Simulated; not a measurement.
Runs of the program on Mg2Ge. Symmetry: Fm-3m, No. 225, cubic system. The conventional cell has a = 6.378 Å, b = 6.378 Å, c = 6.378 Å, α = 90.00°, β = 90.00°, γ = 90.00°. Ge (site symmetry m-3m) has 8 Mg at 2.76 Å as nearest neighbours. Mg (site symmetry -43m) is surrounded by 4 Ge at 2.76 Å.

```tsv
task	level	spin	cell	k mesh	cutoff (eV)	points for each segment of the path	gap on the mesh (eV)	pressure (GPa)	relaxed volume (Å³/atom)
band structure	r2SCAN	SOC, no magnetisation	as given	5 × 5 × 5	500	14	(b)	-0.4	-
band structure	BLYP	off	as given	7 × 7 × 7	420	14	(a)	2.1	-
band structure	revPBE	off	as given	7 × 7 × 7	420	14	0.30	2.2	-
relaxation of cell and atoms	revPBE	off	relaxed	7 × 7 × 7	420	-	0.33	0.0	22.58
relaxation of cell and atoms	BLYP	off	relaxed	7 × 7 × 7	420	-	0.54	0.0	22.58
```

Alike in all rows: potentials or basis built-in PAW; smearing fermi-dirac 0.05 eV.

Fill in the values left out.

(a) 0.58; (b) 0.64.

Caveats: the PAW data sets come from PBE, with cores solved anew for the run's functional, which leaves a small shift of forces and pressure; the k mesh misses the band edges, so the gap on the mesh is wider than the one along the path (some runs); odd divisions of the mesh miss points on the zone boundary, where band edges often lie, so the gap on the mesh can be too wide (some runs); the plane-wave basis is chosen anew once the cell has moved, so the energies of steps on either side of that aren't comparable (some runs).

A k mesh can miss the band edges, and rows without SOC leave out spin-orbit coupling on Ge.

Runs at the PBE level aren't shown here.

Wall times with 3 atoms in the input: revPBE cell relaxation, 4.8 s; BLYP cell relaxation, 4.9 s; BLYP band structure, 5.2 s; revPBE band structure, 7.2 s; r2SCAN band structure with spin-orbit coupling, 75 s. They ran on one thread of Intel Xeon at 2.3 GHz. The times give a sense of scale, and aren't a controlled comparison. The hosts were shared, so the times are rough. The program was a development build.
